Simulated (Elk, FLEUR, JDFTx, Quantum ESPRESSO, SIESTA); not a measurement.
One calculation of Nb, 5 ways

```
Nb
1.0
    -1.66395    1.66395    1.66395
     1.66395   -1.66395    1.66395
     1.66395    1.66395   -1.66395
Nb
1
Direct
  0.00000 0.00000 0.00000
```

Alike in all runs: task equation of state; functional PBEsol; k mesh 11 × 11 × 11; occupations fermi-dirac, width 0.05 eV; no spin polarisation; no spin-orbit coupling.

```csv
program and potentials,plane-wave cutoff (eV),notes,equilibrium volume (Å³/atom),bulk modulus (GPa)
"Elk, all-electron APW+lo, large basis",-,-,17.59,181.4
"Quantum ESPRESSO, PseudoDojo 0.4.1 SR PBEsol standard",1116,-,17.62,181.0
"SIESTA, files PseudoDojo sr-pbesol-0.4.1-standard, DZP (energy shift 0.003 Ry; two zetas on semicore shells)",-,atomic basis,17.76,187.0
"JDFTx, PseudoDojo-SR-PBEsol-0.4.1-standard",1116,-,17.62,180.9
"FLEUR, all-electron, FLAPW",-,-,17.59,180.9
```

The equilibrium volume spans 17.59 (FLEUR, all-electron, FLAPW) to 17.76 Å³/atom (SIESTA, files PseudoDojo sr-pbesol-0.4.1-standard, DZP (energy shift 0.003 Ry; two zetas on semicore shells)), with all-electron results at 17.59. The bulk modulus spans 180.9 (JDFTx, PseudoDojo-SR-PBEsol-0.4.1-standard) to 187.0 GPa (SIESTA, files PseudoDojo sr-pbesol-0.4.1-standard, DZP (energy shift 0.003 Ry; two zetas on semicore shells)), with all-electron results at 180.9 to 181.4. Rows in atomic bases carry the error of their basis and grid, which can be large. For a metal such a mesh isn't converged, which the comparison doesn't need.

Differences between rows come from potentials, basis sets and numerical settings, since the functional is the same but for its coding. Runs on potential files found faulty are left out.

The two all-electron calculations agree on the equilibrium volume, and the two plane-wave calculations lie only slightly above them at 17.62 Å³/atom. Their bulk moduli differ by no more than the all-electron results do between themselves, so they reveal no separate pseudopotential error in the stiffness. SIESTA stands apart with both the largest volume and the highest bulk modulus. A simple expansion along a common equation of state would normally soften the metal, so the curvature of the energy must change too, probably because the incompleteness of the local-orbital basis varies with volume.

The stiffness common to all rows reflects niobium's place in group 5, where the valence electrons fill mainly bonding states of the d band and leave the antibonding states largely empty. Compared with experiment, the metal comes out somewhat too compact and too stiff, which suggests slight overbinding by PBEsol. Agreement between the codes therefore supports their numerical consistency, not the accuracy of the functional.

Wall-clock times, where recorded: PBEsol equation of state in Quantum ESPRESSO, 64 s on one thread of Intel Xeon Platinum 8488C (Sapphire Rapids). The hosts were shared with other jobs. The version of Quantum ESPRESSO was 7.5.
